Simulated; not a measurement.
The calculation used DFT PBE, scalar-relativistic, plane waves, PAW, and for the lanthanide a 4f-in-core norm-conserving potential. Cutoff 770 eV, Γ-centred meshes of about 0.25 Å⁻¹ or finer for metals and 0.3 Å⁻¹ for insulators (2π included), Gaussian smearing. No spin polarisation.

Relaxed structures of ErB₂, with energies over the first row. Coordination counts B atoms around Er (those within 1.25 times the shortest such distance or 1.15 times the sum of covalent radii; a plus sign parts nearer from farther groups).

| # | form | sites | V (Å³/atom) | coordination | ΔE (meV/atom) |
| --- | --- | --- | --- | --- | --- |
| 1 | AlB2 type, P6/mmm | Er 1a; B 2d | 11.7 | Er 12 | 0 |
| 2 | Cmcm | Er 4c; B 4c, 4b | 13.5 | Er 9 | 241 |

A further structure, relaxed alike:

```cif
data_structure
_symmetry_space_group_name_H-M 'I4/mmm'
_symmetry_Int_Tables_number 139
_cell_length_a 5.0818
_cell_length_b 5.0818
_cell_length_c 3.1693
_cell_angle_alpha 90.000
_cell_angle_beta 90.000
_cell_angle_gamma 90.000
_cell_volume 81.85
loop_
_atom_site_label
_atom_site_type_symbol
_atom_site_symmetry_multiplicity
_atom_site_Wyckoff_symbol
_atom_site_fract_x
_atom_site_fract_y
_atom_site_fract_z
_atom_site_occupancy
Er1 Er 2 a 0.00000 0.00000 0.00000 1
B1 B 4 c 0.00000 0.50000 0.50000 1
```

Problem. Where does it fall in the ranking, and at what energy?

Solution. It is the highest, 331 meV/atom above row 1, with space group I4/mmm (No. 139) and 13.6 Å³/atom. Counting B atoms around Er, this cell has Er 4+8 and row 1 has Er 12. This cell holds B–B chains (shortest 1.58 Å); row 1 holds B–B nets (shortest 1.89 Å). Around Er lie 4 B at 2.54 Å, 8 B at 2.99 Å and 2 Er at 3.17 Å; around B lie 2 B at 1.58 Å, 2 Er at 2.54 Å and 4 Er at 2.99 Å.

With atoms moved at random, row 1 came back. Row 2 and the further cell had no clear such test and can be saddle points. Row 1 has the structure into which a cell as deposited in COD relaxes.

The lanthanide is trivalent by construction, without f bands, f moments or other valences.

Wall times, where recorded: PBE cell relaxation (5 runs, 3 to 6 atoms), 39 s to 5.1 min each on one thread; PBE phonon run, 4.5 min on 3 threads. They ran on Arm Neoverse V2. Launch command of the longest: `dft run input.yaml --threads 1 --pin off --max-ram 2816MiB --backend cpu --events-out ev --progress --plain --runs-dir out`. Each time covers all that its run computed. The hosts were shared, so the times are rough. The program was a development build.
